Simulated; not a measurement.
Calculated gradients and hyperfine constants around a point defect for SiO2 with an O vacancy

Defect: an O vacancy, cell charge +1, 23 atoms; a supercell of SiO2 (cristobalite type, P4_12_12) built from a Materials Project structure (computed, not necessarily an observed phase), with all atoms left at the host's positions.

```
Si O
1.0
     0.00000    4.99265    6.93393
     4.99265    0.00000    6.93393
     4.99265    4.99265    0.00000
Si O
8 15
Direct
  0.25000 0.25000 0.44866
  0.75000 0.75000 0.94866
  0.07366 0.67634 0.12500
  0.57366 0.17634 0.62500
  0.42634 0.82366 0.37500
  0.92634 0.32366 0.87500
  0.00000 0.00000 0.30134
  0.50000 0.50000 0.80134
  0.59396 0.72615 0.16742
  0.47615 0.34396 0.76247
  0.97615 0.84396 0.26247
  0.40604 0.27385 0.48753
  0.90604 0.77385 0.98753
  0.20758 0.86253 0.39885
  0.70758 0.36253 0.89885
  0.02385 0.15604 0.08258
  0.52385 0.65604 0.58258
  0.38747 0.04242 0.35115
  0.88747 0.54242 0.85115
  0.29242 0.63747 0.96896
  0.79242 0.13747 0.46896
  0.11253 0.45758 0.28104
  0.61253 0.95758 0.78104
```

Sites (sets of like atoms) are named by element and the number of their first atom in this list.

The vacancy sits at fractional position (0.0940, 0.2261, 0.6674).

Computed with an electronic-structure code: DFT, PBE, plane waves and PAW, scalar-relativistic, collinear spin, 420 eV cutoff, Γ-centred 3×3×3 k-points, Fermi–Dirac smearing 0.01 eV, cell charge +1. Start moments as typed (μB): 0.5 0 0 0 0 0.5 0 0 0 0 0 0 0 0 0 0 0 0 0 0 0 0 0 by atom.

V_zz is the principal component of the electric field gradient with the largest magnitude, η = (V_xx − V_yy)/V_zz and C_Q = eQV_zz/h.

Moments used: Q(17O) = -25.58 mb. A dash for C_Q marks nuclei without such a moment.

A_iso = (2μ₀/3) g_e μB g_N μN ρ_s(0)/(2S h), the Fermi-contact part, from the all-electron spin density at the nucleus; none is given for heavy atoms that carry spin.

The last gradient column comes from a run on the pure host: its own cell of 12 atoms at the same lattice, PBE, 6×6×4 k-points, atoms as given. Small differences can come from the two k-meshes. The host run has forces up to 0.3 eV/Å, so its positions are off equilibrium and its gradients hang on them. Its pressure is 5 GPa.

**Question.** What gradients do the nuclei at and around the defect feel?

**Answer.** The cell carries 1 unpaired electron (S = 1/2).

| site | atoms alike | distance (Å) | V_zz (10²¹ V/m²) | η | C_Q (MHz) | V_zz (η) in the pure host | m (μB) | A_iso (MHz) |
| --- | --- | --- | --- | --- | --- | --- | --- | --- |
| Si6 | 1 | 1.61 | 4.67 | 0.12 | – | 0.40 (0.90) | 0.03 | -303.5 (29Si) |
| Si1 | 1 | 1.61 | 5.08 | 0.13 | – | 0.40 (0.90) | 0.03 | -221.0 (29Si) |
| O18 | 1 | 2.61 | 9.16 | 0.67 | -5.67 | 9.32 (0.15) | 0.04 | -9.6 (17O) |
| O19 | 1 | 2.61 | 10.66 | 0.20 | -6.60 | 9.32 (0.15) | 0.04 | -51.4 (17O) |
| O16 | 1 | 2.62 | 10.27 | 0.08 | -6.35 | 9.32 (0.15) | 0.04 | -28.3 (17O) |
| O15 | 1 | 2.64 | 9.46 | 0.40 | -5.85 | 9.32 (0.15) | 0.04 | -14.1 (17O) |
| O22 | 1 | 2.64 | 10.27 | 0.10 | -6.35 | 9.32 (0.15) | 0.04 | -27.6 (17O) |
| O12 | 1 | 2.66 | 9.20 | 0.52 | -5.69 | 9.32 (0.15) | 0.05 | -12.4 (17O) |
| Si5 | 1 | 3.51 | 0.75 | 0.49 | – | 0.40 (0.90) | 0.00 | 0.8 (29Si) |
| O23 | 1 | 3.68 | 9.48 | 0.16 | -5.86 | 9.32 (0.15) | 0.00 | -0.1 (17O) |
| O14 | 1 | 3.68 | 9.21 | 0.17 | -5.70 | 9.32 (0.15) | 0.00 | -0.2 (17O) |
| Si4 | 1 | 3.72 | -0.50 | 0.29 | – | 0.40 (0.90) | 0.00 | 1.7 (29Si) |
| Si2 | 1 | 4.22 | -0.47 | 0.95 | – | 0.40 (0.90) | 0.00 | -15.9 (29Si) |
| O9 | 1 | 4.99 | 9.35 | 0.23 | -5.78 | 9.32 (0.15) | 0.01 | -3.7 (17O) |

The nearest sites are listed, then the nearest (where missing) and the farthest of each element: 14 of 23 sites, with |V_zz| up to 9.45 on the others.

Against the pure host, among the host's own atoms, the gradient tensor moves most on Si6 at 1.61 Å, by 4.90 along its most changed direction (V_zz from 0.40 to 4.67, now along another axis); on O9, the farthest listed (4.99 Å), it moves by 0.79. On Si6, Si4 and Si2 the largest value lies along another axis than in the host, so the two V_zz can't be compared directly.

The defect repeats with the cell of 23 atoms, so it feels its images. O9 lies about as near to a second image as to the first, so V_zz and η there (zeros too) aren't those beside a lone defect. A uniform background compensates the cell's charge. With a gap of 0.9 eV on this mesh, small gradients can still move by 0.1 × 10²¹ V/m² or more as the k-mesh gets denser. The neighbours have not yet relaxed around the defect (largest force 1.7 eV/Å), and relaxing can change the values around it severalfold. Where η is near 1 the sign of V_zz means little. Semilocal functionals spread defect spins too far and underestimate core polarisation.

The run took 3.6 min of wall time (3.6 min of CPU time) and 0.99 GiB at its peak, on 1 thread of Arm Neoverse V1 (aarch64; 8 cores open to the job, memory cap 3.0 GiB, no GPU), a shared host with a load of 0.6 a core.
